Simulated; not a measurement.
Input and command of a calculation (plane waves; scalar-relativistic PAW potentials unless the input names others):

```yaml
crystal:
  lattice:
    - [3.6019014835, 0.0, 0.0]
    - [0.0, 3.6019014835, 0.0]
    - [0.0, 0.0, 3.6019014835]
  atoms:
    - { symbol: Ni, position: [0.5, 0.0, 0.5] }
    - { symbol: Ni, position: [0.0, 0.5, 0.5] }
    - { symbol: Ni, position: [0.5, 0.5, 0.0] }
    - { symbol: Ge, position: [0.0, 0.0, 0.0] }
basis:
  ecutwfc: 500
kpoints:
  mp_grid: { grid: [12, 12, 12] }
hamiltonian:
  xc: scan0x
scf:
  occupations: { method: gaussian, width: 0.1 }
  max_iter: 60
output:
  forces: true
  eigenvalues: true
  stress: true
```

```bash
dft run input.yaml --threads 1 --pin off --max-ram 2560MiB --backend cpu --events-out ev --progress --plain --runs-dir out
```

Q: What is wrong with this input?

A: The program refuses it, because of an unknown functional (hamiltonian.xc: "r2scan" → "scan0x"). With the sound run's settings it is accepted.

Abridged log:
```
Error: YAML parse error: error: line 16 column 7: hamiltonian.xc: unknown variant `scan0x`, expected one of `lda`, `lda-pw`, `pw92`, `pbe`, `pbesol`, `rpbe`, `revpbe`, `blyp`, `pbe0`, `revpbe0`, `b3lyp`, `b3lyp5`, `hse06`, `wpbeh`, `hiss`, `lc_wpbe`, `cam_b3lyp`, `hf`, `r2scan`, `r2scanh`, `r2scan0`, `r2scan50`
  --> <input>:16:7
   |
14 |   mp_grid: { grid: [12, 12, 12] }
15 | hamiltonian:
16 |   xc: scan0x
   |       ^ hamiltonian.xc: unknown variant `scan0x`, expected one of `lda`, `lda-pw`, `pw92`, `pbe`, `pbesol`, `rpbe`, `revpbe`, `blyp`, `pbe0`, `revpbe0`, `b3lyp`, `b3lyp5`, `hse06`, `wpbeh`, `hiss`, `lc_wpbe`, `cam_b3lyp`, `hf`, `r2scan`, `r2scanh`, `r2scan0`, `r2scan50`
17 | scf:
18 |   occupations: { method: gaussian, width: 0.1 }
   |
```